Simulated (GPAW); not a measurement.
# GdCd (Pm-3m) in GPAW: convergence with plane-wave cutoff (eV)

Aim: find how far plane-wave cutoff (eV) must go before the results for GdCd settle, at r2SCAN. This setting moves, with any that are tied to it; all else stays.

Everything below comes from runs of GPAW 26.7.0. Logs are shortened: lines on timing, memory, paths and dates and some standing lists are left out, and cuts for length are marked. The log counts tension as positive stress, the text compression.

### Step 1. The structure

It takes space group Pm-3m (No. 221, cubic). Conventional cell: a = 3.760 Å, b = 3.760 Å, c = 3.760 Å, α = 90.00°, β = 90.00°, γ = 90.00°. Gd (site symmetry m-3m) is surrounded by 8 Cd at 3.26 Å. Cd (site symmetry m-3m) has 8 Gd at 3.26 Å as nearest neighbours.

The cell comes from a database or a generator and needn't be the stable form of this composition.

### Step 2. With plane-wave cutoff (eV) 300

run.py reads:

```python
from ase.dft.bandgap import bandgap
from ase.io import read, write
from ase.units import GPa
from gpaw import GPAW, PW

atoms = read('POSCAR')
atoms.set_initial_magnetic_moments([7.0, 0.0])

calc = GPAW(mode=PW(300),
            xc='MGGA_X_R2SCAN+MGGA_C_R2SCAN',
            kpts={'size': (6, 6, 6), 'gamma': True},
            occupations={'name': 'fermi-dirac', 'width': 0.05},
            nbands=29,
            convergence={'density': 1e-05, 'energy': 1e-05},
            maxiter=100,
            txt='gpaw.txt')
atoms.calc = calc
energy = atoms.get_potential_energy()
forces = atoms.get_forces()
stress = atoms.get_stress()
calc.write('gs.gpw')
write('result.traj', atoms)
print(f'Energy: {energy:.6f} eV')
print('Forces (eV/A):')
print(forces.round(4))
print('Stress (GPa):', (stress / GPa).round(3))
print('Moments:', calc.get_magnetic_moments().round(3))
print('Fermi level:', round(calc.get_fermi_level(), 4), 'eV')
print(f'Gap: {bandgap(calc)[0]:.4f} eV, direct: {bandgap(calc, direct=True)[0]:.4f} eV')
```

POSCAR reads:

```
GdCd
1.0
    3.7595867400      0.0000000000      0.0000000000
    0.0000000000      3.7595867400      0.0000000000
    0.0000000000      0.0000000000      3.7595867400
Gd Cd
1 1
Direct
    0.5000000000      0.5000000000      0.5000000000
    0.0000000000      0.0000000000      0.0000000000
```

Potentials or basis: GPAW PAW data sets (gpaw-data 1.2.1), pw.

Launch:

```sh
> OMP_NUM_THREADS=1 python run.py
```

gpaw.txt:

```text
__  _  _
 | _ |_)|_||  |
 |__||  | ||/\| - 26.7.0

Input parameters:
  mode=PW(ecut=300.0),
  convergence={'density': 1e-05, 'energy': 1e-05},
  kpts=MonkhorstPack(size=(6, 6, 6), gamma=True),
  maxiter=100,
  nbands=29,
  occupations=Occupations(name='fermi-dirac', width=0.05),
  xc=XC(name='MGGA_X_R2SCAN+MGGA_C_R2SCAN')

Diagonalizing LCAO Hamiltonian
Converting LCAO to pw mode
   .--------.
  /|        |
 * |        |
 | |        |
 | |  Gd    |
 | .--------.
 |/        /
 Cd-------*

Atoms  # Å, Bohr magnetons
|   | symbol |        x |        y |        z |    initial magnetic moments |
|---|--------|----------|----------|----------|-----------------------------|
| 0 |     Gd | 1.879793 | 1.879793 | 1.879793 | ( 0.0000,  0.0000,  7.0000) |
| 1 |     Cd | 0.000000 | 0.000000 | 0.000000 | ( 0.0000,  0.0000,  0.0000) |

Unit cell  # Å
| periodic |        x |        y |        z |  lengths |    angles |
|----------|----------|----------|----------|----------|-----------|
|      yes | 3.759587 | 0.000000 | 0.000000 | 3.759587 | 90.000000 |
|      yes | 0.000000 | 3.759587 | 0.000000 | 3.759587 | 90.000000 |
|      yes | 0.000000 | 0.000000 | 3.759587 | 3.759587 | 90.000000 |

Number of symmetries: 48
Symmetry operations  # r_c * U_cc + t_c -> r_c
|    | kind |            matrix            |
|----|------|------------------------------|
|  0 |  E   |  1, 0, 0,  0, 1, 0,  0, 0, 1 |
|  1 |  σ   |  1, 0, 0,  0, 1, 0,  0, 0,-1 |
|  2 |  σ   |  1, 0, 0,  0, 0, 1,  0, 1, 0 |
|  3 |  C4  |  1, 0, 0,  0, 0, 1,  0,-1, 0 |
|  4 |  C4  |  1, 0, 0,  0, 0,-1,  0, 1, 0 |
|  5 |  σ   |  1, 0, 0,  0, 0,-1,  0,-1, 0 |
|  6 |  σ   |  1, 0, 0,  0,-1, 0,  0, 0, 1 |
|  7 |  C2  |  1, 0, 0,  0,-1, 0,  0, 0,-1 |
|  8 |  σ   |  0, 1, 0,  1, 0, 0,  0, 0, 1 |
|  9 |  C2  |  0, 1, 0,  1, 0, 0,  0, 0,-1 |
| 10 |  C3  |  0, 1, 0,  0, 0, 1,  1, 0, 0 |
| 11 |  S6  |  0, 1, 0,  0, 0, 1, -1, 0, 0 |
| 12 |  S6  |  0, 1, 0,  0, 0,-1,  1, 0, 0 |
| 13 |  C3  |  0, 1, 0,  0, 0,-1, -1, 0, 0 |
| 14 |  C4  |  0, 1, 0, -1, 0, 0,  0, 0, 1 |
| 15 |  S4  |  0, 1, 0, -1, 0, 0,  0, 0,-1 |
| 16 |  C3  |  0, 0, 1,  1, 0, 0,  0, 1, 0 |
| 17 |  S6  |  0, 0, 1,  1, 0, 0,  0,-1, 0 |
| 18 |  σ   |  0, 0, 1,  0, 1, 0,  1, 0, 0 |
| 19 |  C4  |  0, 0, 1,  0, 1, 0, -1, 0, 0 |
| 20 |  C2  |  0, 0, 1,  0,-1, 0,  1, 0, 0 |
| 21 |  S4  |  0, 0, 1,  0,-1, 0, -1, 0, 0 |
| 22 |  S6  |  0, 0, 1, -1, 0, 0,  0, 1, 0 |
| 23 |  C3  |  0, 0, 1, -1, 0, 0,  0,-1, 0 |
| 24 |  S6  |  0, 0,-1,  1, 0, 0,  0, 1, 0 |
| 25 |  C3  |  0, 0,-1,  1, 0, 0,  0,-1, 0 |
| 26 |  C4  |  0, 0,-1,  0, 1, 0,  1, 0, 0 |
| 27 |  σ   |  0, 0,-1,  0, 1, 0, -1, 0, 0 |
| 28 |  S4  |  0, 0,-1,  0,-1, 0,  1, 0, 0 |
| 29 |  C2  |  0, 0,-1,  0,-1, 0, -1, 0, 0 |
| 30 |  C3  |  0, 0,-1, -1, 0, 0,  0, 1, 0 |
| 31 |  S6  |  0, 0,-1, -1, 0, 0,  0,-1, 0 |
| 32 |  C4  |  0,-1, 0,  1, 0, 0,  0, 0, 1 |
| 33 |  S4  |  0,-1, 0,  1, 0, 0,  0, 0,-1 |
| 34 |  S6  |  0,-1, 0,  0, 0, 1,  1, 0, 0 |
| 35 |  C3  |  0,-1, 0,  0, 0, 1, -1, 0, 0 |
| 36 |  C3  |  0,-1, 0,  0, 0,-1,  1, 0, 0 |
| 37 |  S6  |  0,-1, 0,  0, 0,-1, -1, 0, 0 |
[... 123 lines left out ...]
  Good broyden scale: 1.0
  Trust region scale: 1.0
  Backstep threshold: 4.0
  History deletion threshold: 6.0
  Fourier metric: weight=20.0, sigma=0.015

occupation numbers:
  Fermi-Dirac:
    width: 0.0500  # eV

poisson solver:
  ecut: 2400.0  # eV

xc functional:
  name: MGGA_X_R2SCAN+MGGA_C_R2SCAN with 2 nearest neighbor stencil

convergence criteria:
- Maximum integral of absolute [dens]ity change: 1e-05 electrons / valence electron
- Maximum [total energy] change in last 3 cyles: 1e-05 eV / valence electron
- Maximum integral of absolute [eigenst]ate change: 4e-08 eV^2 / valence electron
maximum number of iterations: 100

SCF iterations
|iter     | |      energy | eigst |  dens |  magmom |
|---------|-|-------------|-------|-------|---------|
|iter:   1| |  -58.358239 | -0.06 |       |  +6.9978|
|iter:   2| |  -42.786752 | -0.70 | -0.40 |  +6.8396|
|iter:   3| |  -43.203514 | -2.18 | -1.11 |  +6.8786|
|iter:   4| |  -43.046638 | -0.88 | -1.14 |  +7.2341|
|iter:   5| |  -42.623474 | -1.97 | -1.19 |  +7.1101|
|iter:   6| |  -42.810820 | -2.26 | -1.47 |  +7.2258|
|iter:   7| |  -42.776080 | -3.82 | -1.47 |  +7.2466|
|iter:   8| |  -42.784168 | -3.57 | -1.52 |  +7.3461|
|iter:   9| |  -42.783848 | -2.39 | -1.66 |  +7.4231|
|iter:  10| |  -42.783827 | -4.04 | -1.93 |  +7.4482|
|iter:  11| |  -42.783914c| -3.99 | -2.01 |  +7.4924|
|iter:  12| |  -42.786506 | -3.41 | -2.11 |  +7.5992|
|iter:  13| |  -42.788978 | -4.02 | -2.31 |  +7.6349|
|iter:  14| |  -42.789922 | -5.30 | -2.44 |  +7.6821|
|iter:  15| |  -42.790223 | -4.22 | -2.56 |  +7.7438|
|iter:  16| |  -42.790771 | -4.88 | -2.99 |  +7.7815|
|iter:  17| |  -42.790869 | -6.17 | -3.47 |  +7.7868|
|iter:  18| |  -42.790969c| -5.95 | -3.82 |  +7.7941|
|iter:  19| |  -42.790968c| -7.61c| -4.56 |  +7.7939|
|iter:  20| |  -42.790971c| -7.52c| -4.94 |  +7.7941|
|iter:  21| |  -42.790970c| -8.25c| -5.23c|  +7.7939|

Converged in 21 steps
Energy contributions relative to reference atoms: (reference = -458874.692262)

Energy contributions:
  Kinetic:          58.984367
  Coulomb:         -51.638807
  Zero:             -0.129030
  External:          0.000000
  Xc:              -50.001011
  Entropy:          -0.012977
  Spinorbit:         0.000000
  ----------------------------
  Free energy:     -42.797459
  Extrapolated:    -42.790970

dipole moment: (-12.478356, -12.478356, -12.478356)  # |e|*Ang

Total magnetic moment: (0.000000, 0.000000, 7.793921)

Local magnetic moments
|        x |        y |        z |
|----------|----------|----------|
| 0.000000 | 0.000000 | 7.082231 |  # Gd   0
| 0.000000 | 0.000000 | 0.006380 |  # Cd   1

Fermi level: 8.413
Eigenvalues  # (at kpt = [0.000, 0.000, 0.000])
| band index |      eig [eV] | occ [0-1] |      eig [eV] | occ [0-1] |
|------------|---------------|-----------|---------------|-----------|
|          0 |       -38.897 |     1.000 |       -34.959 |     1.000 |
|        ... |               |           |               |           |
|          7 |        -0.291 |     1.000 |        -0.294 |     1.000 |
|          8 |        -0.291 |     1.000 |        -0.294 |     1.000 |
|          9 |         1.140 |     1.000 |         1.774 |     1.000 |
|         10 |         2.936 |     1.000 |         9.684 |     0.000 |
|         11 |         2.936 |     1.000 |         9.684 |     0.000 |
|         12 |         2.936 |     1.000 |        10.013 |     0.000 |
|         13 |         2.938 |     1.000 |        10.013 |     0.000 |
|         14 |         2.938 |     1.000 |        10.013 |     0.000 |
|         15 |         2.938 |     1.000 |        10.064 |     0.000 |
|         16 |         2.971 |     1.000 |        10.064 |     0.000 |
|         17 |         7.923 |     1.000 |        10.064 |     0.000 |
|         18 |         7.923 |     1.000 |        10.129 |     0.000 |
|         19 |        12.412 |     0.000 |        13.762 |     0.000 |
|         20 |        12.412 |     0.000 |        13.762 |     0.000 |
|         21 |        12.412 |     0.000 |        13.762 |     0.000 |
|        ... |               |           |               |           |
|         28 |        21.611 |     0.000 |        22.557 |     0.000 |

No gap
No difference between direct/indirect transitions

Forces  # eV/Ang
|        x |        y |        z |
|----------|----------|----------|
| -0.00000 | -0.00000 | -0.00000 |  # Gd   0
|  0.00000 | -0.00000 |  0.00000 |  # Cd   1

Stress tensor  # eV/Ang^3
|        x |        y |        z |
|----------|----------|----------|
| 0.020262 | 0.000000 | 0.000000 |
| 0.000000 | 0.020262 | 0.000000 |
| 0.000000 | 0.000000 | 0.020262 |

# Writing to gs.gpw (mode='')
```

Wall time 80 s (1 thread of Arm Neoverse V1, shared host); peak memory 1 GiB.

Results:

```yaml
Free_energy: -42.7975 eV
Pressure: -3.2 GPa
Band_gap_on_the_k_mesh: none (metal or under the smearing width)
Net_moment: 7.79 μB per cell
Site_moments: Gd +7.08; Cd +0.01 μB
```

### Step 3. With plane-wave cutoff (eV) 350

run.py, as its differences from that of step 2:

```diff
@@ -8,3 +8,3 @@
 
-calc = GPAW(mode=PW(300),
+calc = GPAW(mode=PW(350),
             xc='MGGA_X_R2SCAN+MGGA_C_R2SCAN',
```

POSCAR is that of step 2.

Potentials or basis: GPAW PAW data sets (gpaw-data 1.2.1), pw.

Launch:

```sh
> OMP_NUM_THREADS=1 python run.py
```

Run time: 2.7 min. Hardware: 1 thread of Arm Neoverse V1, shared host; peak memory 1 GiB.

What came out:

| Property | Result |
| --- | --- |
| Free energy | -43.0597 eV |
| Pressure | -4.0 GPa |
| Band gap on the k mesh | none (metal or under the smearing width) |
| Net moment | 7.79 μB per cell |
| Site moments | Gd +7.09; Cd +0.01 μB |

### Step 4. With plane-wave cutoff (eV) 400

run.py, as its differences from that of step 3:

```diff
@@ -8,3 +8,3 @@
 
-calc = GPAW(mode=PW(350),
+calc = GPAW(mode=PW(400),
             xc='MGGA_X_R2SCAN+MGGA_C_R2SCAN',
```

POSCAR is that of step 3.

Launch:

```sh
> OMP_NUM_THREADS=1 python run.py
```

Wall time 2.4 min (1 thread of Arm Neoverse V1, shared host); peak memory 1 GiB.

Results:

* Free energy: -43.2974 eV
* Pressure: -3.4 GPa
* Band gap on the k mesh: none (metal or under the smearing width)
* Net moment: 7.77 μB per cell
* Site moments: Gd +7.09; Cd +0.01 μB

### Step 5. With plane-wave cutoff (eV) 500

run.py, as its differences from that of step 4:

```diff
@@ -8,3 +8,3 @@
 
-calc = GPAW(mode=PW(400),
+calc = GPAW(mode=PW(500),
             xc='MGGA_X_R2SCAN+MGGA_C_R2SCAN',
```

POSCAR is that of step 4.

Launch:

```sh
> OMP_NUM_THREADS=1 python run.py
```

Wall time 2.2 min (1 thread of Arm Neoverse V1, shared host); peak memory 1 GiB.

What came out:

```yaml
Free_energy: -43.5136 eV
Pressure: -0.8 GPa
Band_gap_on_the_k_mesh: none (metal or under the smearing width)
Net_moment: 7.77 μB per cell
Site_moments: Gd +7.10; Cd +0.01 μB
```

### Step 6. With plane-wave cutoff (eV) 600

run.py, as its differences from that of step 5:

```diff
@@ -8,3 +8,3 @@
 
-calc = GPAW(mode=PW(500),
+calc = GPAW(mode=PW(600),
             xc='MGGA_X_R2SCAN+MGGA_C_R2SCAN',
```

POSCAR is that of step 5.

Potentials or basis: GPAW PAW data sets (gpaw-data 1.2.1), pw.

Launch:

```sh
> OMP_NUM_THREADS=1 python run.py
```

Run time: 4.6 min. Hardware: 1 thread of Arm Neoverse V1, shared host; peak memory 1.1 GiB.

It converged, with:

* Free energy: -43.5364 eV
* Pressure: -0.2 GPa
* Band gap on the k mesh: none (metal or under the smearing width)
* Net moment: 7.77 μB per cell
* Site moments: Gd +7.10; Cd +0.01 μB

### Step 7. With plane-wave cutoff (eV) 700

run.py, as its differences from that of step 6:

```diff
@@ -8,3 +8,3 @@
 
-calc = GPAW(mode=PW(600),
+calc = GPAW(mode=PW(700),
             xc='MGGA_X_R2SCAN+MGGA_C_R2SCAN',
```

POSCAR is that of step 6.

Launch:

```sh
> OMP_NUM_THREADS=1 python run.py
```

It took 4.9 min on 1 thread of Arm Neoverse V1, shared host; peak memory 1.1 GiB.

Results (log left out):

```yaml
Free_energy: -43.5491 eV
Pressure: -0.3 GPa
Band_gap_on_the_k_mesh: none (metal or under the smearing width)
Net_moment: 7.77 μB per cell
Site_moments: Gd +7.10; Cd +0.01 μB
```

### Step 8. With plane-wave cutoff (eV) 800

run.py, as its differences from that of step 7:

```diff
@@ -8,3 +8,3 @@
 
-calc = GPAW(mode=PW(700),
+calc = GPAW(mode=PW(800),
             xc='MGGA_X_R2SCAN+MGGA_C_R2SCAN',
```

POSCAR is that of step 7.

Launch:

```sh
> OMP_NUM_THREADS=1 python run.py
```

It took 4.7 min on 1 thread of Arm Neoverse V1, shared host; peak memory 1.1 GiB.

The run converged. Its results:

```yaml
Free_energy: -43.5575 eV
Pressure: -0.2 GPa
Band_gap_on_the_k_mesh: none (metal or under the smearing width)
Net_moment: 7.77 μB per cell
Site_moments: Gd +7.10; Cd +0.01 μB
```

### Step 9. With plane-wave cutoff (eV) 1000

run.py, as its differences from that of step 8:

```diff
@@ -8,3 +8,3 @@
 
-calc = GPAW(mode=PW(800),
+calc = GPAW(mode=PW(1000),
             xc='MGGA_X_R2SCAN+MGGA_C_R2SCAN',
```

POSCAR is that of step 8.

Potentials or basis: GPAW PAW data sets (gpaw-data 1.2.1), pw.

Launch:

```sh
> OMP_NUM_THREADS=1 python run.py
```

It took 8.2 min on 1 thread of Arm Neoverse V1, shared host; peak memory 1.1 GiB.

Results (log left out):

```
Free energy            : -43.5602 eV
Pressure               : -0.2 GPa
Band gap on the k mesh : none (metal or under the smearing width)
Net moment             : 7.77 μB per cell
Site moments           : Gd +7.10; Cd +0.01 μB
```

### Step 10. With plane-wave cutoff (eV) 1200

run.py, as its differences from that of step 9:

```diff
@@ -8,3 +8,3 @@
 
-calc = GPAW(mode=PW(1000),
+calc = GPAW(mode=PW(1200),
             xc='MGGA_X_R2SCAN+MGGA_C_R2SCAN',
```

POSCAR is that of step 9.

Launch:

```sh
> OMP_NUM_THREADS=1 python run.py
```

Wall time 8.4 min (1 thread of Arm Neoverse V1, shared host); peak memory 1.2 GiB.

Results (log left out):

* Free energy: -43.5626 eV
* Pressure: -0.1 GPa
* Band gap on the k mesh: none (metal or under the smearing width)
* Net moment: 7.77 μB per cell
* Site moments: Gd +7.10; Cd +0.01 μB

### Step 11. The series at a glance

```tsv
plane-wave cutoff (eV)	energy less the tightest run, at zero smearing (meV/atom)	pressure (GPa)	largest site moment (μB)	SCF cycles	CPU time (s)	peak memory (GiB)
300	382.43	-3.25	7.08	21	80	1
350	251.37	-4.01	7.09	22	160	1
400	132.60	-3.40	7.09	20	150	1
500	24.57	-0.83	7.10	20	130	1
600	13.12	-0.22	7.10	20	280	1.1
700	6.75	-0.33	7.10	21	290	1.1
800	2.56	-0.18	7.10	21	280	1.1
1000	1.23	-0.19	7.10	21	490	1.1
1200	0.00	-0.15	7.10	21	500	1.2
```

Against the tightest run, the pressure stays within 0.1 GPa from 800 on; the largest site moment stays within 0.02 μB from 300 on. Not settled before the last step: the energy (to 1 meV/atom). The tightest run that finished is the yardstick and may itself not be fully converged.

Caveats: one-centre terms of the f shell are cut off; the PAW data sets were made with another functional, which shifts forces and pressure a little; spin-orbit coupling is left out, which moves the levels of the heavy elements; without U or exact exchange the f levels are misplaced, which can shift volumes.
